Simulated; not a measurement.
**Cr: equation of state with rPW86-PBE+D4**

Crystal: Cr.

```xyz
1
Lattice="-1.4844 1.4844 1.4844 1.4844 -1.4844 1.4844 1.4844 1.4844 -1.4844" Properties=species:S:1:pos:R:3 pbc="T T T"
Cr    0.0000    0.0000    0.0000
```

```json
{
  "Program": "unnamed code",
  "Task": "equation of state",
  "Functional": "rPW86-PBE",
  "Dispersion": "D4",
  "Potentials or basis": "all-electron LAPW, point nuclei",
  "Basis error allowed": "0.002 eV/atom",
  "k mesh": "12 × 12 × 12",
  "Occupations": "fermi-dirac, width 0.025 eV",
  "Spin": "collinear spin, ferromagnetic start",
  "Starting moments": "[3.0] μB"
}
```

| Quantity | Value |
| --- | --- |
| Equilibrium volume | 11.59 Å³/atom (rough: see the caveat) |
| Bulk modulus | 263 GPa (rough) |

Energy against volume, from the lowest point:
| volume (Å³/atom) | energy (meV/atom) |
| --- | --- |
| 12.299 | 0.00 |
| 12.561 | 25.81 |
| 12.823 | 57.77 |
| 13.084 | 95.14 |
| 13.346 | 137.31 |
| 13.608 | 183.71 |
| 13.870 | 233.83 |

All runs of the series together: 38 s on 2 threads of Arm Neoverse V2, with other jobs on the host.

Caveat: the minimum lies near or beyond the end of the volumes run; the starting moments weren't kept.
